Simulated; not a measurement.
HfS$_{3}$ under pressure

All numbers below come from an electronic-structure code, DFT PBEsol, scalar-relativistic, plane waves, PAW. Settings: 420 eV cutoff, 6×8×4 k-mesh, Gaussian smearing of 0.02 eV, no spin polarisation.

The relaxed crystal:

```yaml
crystal:
  lattice:
    - [5.03894, 0.00000, 0.01776]
    - [0.00000, 3.56800, 0.00000]
    - [-1.15211, 0.00000, 9.00592]
  atoms:
    - { symbol: Hf, position: [0.28388, 0.75000, 0.65263] }
    - { symbol: Hf, position: [0.71612, 0.25000, 0.34737] }
    - { symbol: S, position: [0.88567, 0.75000, 0.17656] }
    - { symbol: S, position: [0.11433, 0.25000, 0.82344] }
    - { symbol: S, position: [0.23816, 0.25000, 0.44667] }
    - { symbol: S, position: [0.76184, 0.75000, 0.55333] }
    - { symbol: S, position: [0.52946, 0.25000, 0.82375] }
    - { symbol: S, position: [0.47054, 0.75000, 0.17625] }
```

Cell and atoms are relaxed at each pressure within the symmetry of the start, at zero temperature, so transitions that lower the symmetry aren't seen. The k-mesh given is that at zero pressure and may differ at others. a, b and c are the lengths of the cell vectors above. Gaps are Kohn–Sham gaps over the whole zone.

Spin-orbit coupling is left out, which matters for the bands and energies of heavy elements.

Pressures computed: 1, 4, 12 GPa.

Q: At which pressure does the cell have a = 5.009, b = 3.555 and c = 8.868 Å?

A: About 1 GPa, where V/V0 = 0.967 and the gap is 0.85 eV.

Run times: 7 of the runs behind this (inputs of 8 atoms) took 51 s to 2.6 min of wall time each (median 75 s), on 2 to 4 threads of Intel Xeon Platinum 8488C (Sapphire Rapids). Of these: PBEsol cell relaxation, 75 s on 4 threads. Launch command of the longest: `dft run input.yaml --threads 2 --pin off --max-ram 5120MiB --backend cpu --events-out ev --progress --plain --runs-dir out`. The hosts were shared with other jobs. The program was a development build.
